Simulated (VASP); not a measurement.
# TlBr: single point with LDA

The system is TlBr.

```xyz
2
Lattice="0.0000 3.3420 3.3420 3.3420 0.0000 3.3420 3.3420 3.3420 0.0000" Properties=species:S:1:pos:R:3 pbc="T T T"
Tl    0.0000    0.0000    0.0000
Br    3.3420    3.3420    3.3420
```

The cell comes from a database or a generator and needn't be the stable form of this composition.

* Program: VASP 6.6.1
* Task: single point
* Functional: LDA
* Potentials or basis: VASP PAW LDA potentials, release 64 (Tl_d, Br)
* Cutoff: 520 eV
* k mesh: 7 × 7 × 7
* Occupations: gaussian, width 0.05 eV
* Spin: no spin polarisation
* Further INCAR settings: ALGO = Fast; EDIFF = 1e-06; NBANDS = 17

| Item | Value |
| --- | --- |
| Pressure | -2.3 GPa |
| Band gap on the k mesh | 2.20 eV, direct |

Levels at points of the mesh, in eV from the valence-band top:
```tsv
k point	band 7	band 8	band 9	band 10	band 11	band 12	band 13	band 14
(0.00, 0.00, 0.00)	-4.19	-1.49	-1.49	-1.49	6.13	6.13	6.13	8.07
```

Run time: 8.8 s on 1 thread of Intel(R) Xeon(R) 6975P-C (Granite Rapids) (shared host), peak memory 0.18 GiB.

Caveat: spin-orbit coupling is left out, which as a rule narrows the gap of such compounds by several tenths of an eV; an odd mesh through Γ misses points on the zone boundary, where band edges often lie.
